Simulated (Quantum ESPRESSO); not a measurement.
Sn2Ir:

```
CELL_PARAMETERS angstrom
0.00000 3.16900 3.16900
3.16900 0.00000 3.16900
3.16900 3.16900 0.00000
ATOMIC_POSITIONS crystal
Ir 0.00000 0.00000 0.00000
Sn 0.75000 0.75000 0.75000
Sn 0.25000 0.25000 0.25000
```

```yaml
Program: Quantum ESPRESSO 7.5
Task: single point
Functional: PBE
Potentials_or_basis: SSSP 1.3 efficiency PBE
Cutoff: 816 eV
Density_cutoff: 6531 eV
k_mesh: 7 × 7 × 7
Occupations: fermi-dirac, width 0.05 eV
Spin: no spin polarisation
```

On this cell: pressure 5.3 GPa; largest force zero by symmetry; band gap on the k mesh none (metal or under the smearing width).

The same run follows on a disturbed copy (atoms moved at random, drawn with an rms of 0.05 Å):

```
Ir Sn
1.0
     0.00000    3.16900    3.16900
     3.16900    0.00000    3.16900
     3.16900    3.16900    0.00000
Ir Sn
1 2
Direct
  0.98567 0.01274 0.99549
  0.75928 0.74769 0.73620
  0.24717 0.25754 0.24594
```

Problem. What changes?

Solution. The energy (extrapolated to zero smearing) moves by +10.5 meV/atom; pressure 5.6 GPa; largest force 0.592 eV/Å; band gap on the k mesh none (metal or under the smearing width).

Forces on the atoms (eV/Å):
```
Ir  -0.413  0.351  0.165
Sn   0.552 -0.198 -0.086
Sn  -0.138 -0.154 -0.078
```

Stress tensor (GPa, compression positive):
```
 5.67 -0.08  0.03
-0.08  5.49 -1.07
 0.03 -1.07  5.53
```

Of two timed runs behind this (PBE single point; inputs of 3 atoms), the shorter needed 74 s of wall time and the longer 7.2 min, on one thread of Arm Neoverse V1. Launch command: `OMP_NUM_THREADS=1 pw.x -in pw.in > pw.out`. The hosts were shared with other jobs, which can slow a run.
